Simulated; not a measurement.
## TiRu: what symmetry allows forces and stress to be

```xyz
2
Lattice="3.2270 0.1137 0.1137 0.1137 2.9509 0.0285 0.1137 0.0285 2.9509" Properties=species:S:1:pos:R:3 pbc="T T T"
Ti    1.7978    1.7162    1.7162
Ru   -0.0705   -0.1696   -0.1696
```

Theory: DFT PBE, scalar-relativistic, plane waves, PAW.

Plane waves to 420 eV, a k mesh through Γ of 12×12×12 on the computed 2-atom cell and Gaussian smearing (0.10 eV); no spin polarisation.

This distorted cell has space group Cm, with 2 operations.

Without a calculation: in which directions can each atom feel a force?

A force must be left unchanged by every operation that keeps its atom in place, so it lies in the space that those operations leave fixed. Atoms that the group maps onto each other feel forces of one size.
```json
{"atom": "Ti1", "site symmetry": "m", "operations at the site": "2", "equivalent to atom": "1", "allowed force (Cartesian)": "in the plane normal to (0.00, 0.71, -0.71)"}
{"atom": "Ru2", "site symmetry": "m", "operations at the site": "2", "equivalent to atom": "2", "allowed force (Cartesian)": "in the plane normal to (0.00, 0.71, -0.71)"}
```

That leaves 4 independent force components of 6, tied by 2 conditions that the forces sum to zero, so 2 remain. A relaxation in this cell that keeps the symmetry moves the atoms in these directions alone.

And the stress tensor?

It must be invariant under the point group, which leaves 4 independent components: yy = zz, xz = xy.

Do the computed values obey this?

Yes. Forces (eV/Å):
```
Ti1 -0.137 -2.241 -2.241
Ru2  0.136  2.241  2.241
```

Stress (GPa, compression positive, xx yy zz yz xz xy): 23.28 28.88 28.88 3.74 -5.19 -5.19. The program imposes the same operations on density, forces and stress, so this confirms the analysis and is no independent test of the calculation.

Time and hardware: the PBE single point behind this (2 atoms in its input) took 37 s of wall time on one thread (processor not recorded). Launch command: `dft run input.yaml --threads 1 --pin off --max-ram 1331MiB --backend cpu --events-out ev --progress --plain --runs-dir out`. The program was a development build.
